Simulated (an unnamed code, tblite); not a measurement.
# Ligand exchange: C2H3BrO + HOI → C2H4O2 + IBr

Species: C2H3BrO (acetyl bromide) `CC(=O)Br`, singlet; HOI `OI`, singlet; C2H4O2 (acetic acid) `CC(=O)O`, singlet; IBr (iodine monobromide), singlet. The partners trade Br for OH: C–Br and I–OH bonds give way to C–OH and I–Br.

Shapes, held fixed at every level: PBE0-D4/def2-TZVP. Flexible molecules stand in one conformer, not always the lowest. Programs: unnamed code, tblite 0.8.0. The zero-point and thermal change to 298 K, harmonic and unscaled (PBE0-D4/def2-TZVP), is +7.0 kJ/mol.

**What was measured.** Tabulated heats of formation (Active Thermochemical Tables, CRC Handbook of Chemistry and Physics): C2H3BrO -190.4 (CRC); HOI -61.3 (ATcT); C2H4O2 -432.2 (CRC); IBr +40.8 (ATcT) kJ/mol, which give ΔH(298 K) = -139.7 kJ/mol.

```tsv
level	kind	ΔH (kJ/mol)	computed − measured	core time (all species)
GFN1-xTB	semi-empirical	-180.4	-40.7	–
PBE-D4/def2-TZVPP	GGA	-127.5	+12.3	12 s
B3LYP-D4/def2-TZVPP	global hybrid	-136.4	+3.3	16 s
PBE0-D4/def2-TZVPP	global hybrid	-145.8	-6.1	12 s
r2SCAN0-D4/def2-TZVPP	global hybrid	-150.5	-10.8	22 s
MP2/def2-SVP	perturbation theory	-162.0	-22.3	–
MP2/def2-TZVPP	perturbation theory	-131.3	+8.5	–
CCSD(T)/def2-TZVPP	coupled cluster or CI	-134.2	+5.5	2.8 min
```

Nearest: B3LYP-D4/def2-TZVPP (+3.3); farthest: GFN1-xTB (-40.7). 4 of 8 levels lie within 10 kJ/mol. The heats of C2H3BrO come from older tables and can be uncertain by 10 kJ/mol or more. For atoms past krypton def2 sets carry core potentials with scalar relativity. Relativity is left out for Br. Outer-core shells of Br, I are correlated in most correlated rows, in sets that cover them unevenly. Core time is wall time times threads, on shared x86 and Arm servers, and rough.

Time and hardware: 45 timed runs behind this, on 1 to 4 threads of various AMD EPYC, Arm Neoverse and Intel Xeon processors (where recorded). Of these: PBE0-D4/def2-TZVP vibrational analysis in the unnamed code (4 runs, 2 to 8 atoms), 5 to 48 s each on 2 to 4 threads. Each time covers all that its run computed. Some hosts were shared, and the unnamed code was a development build.
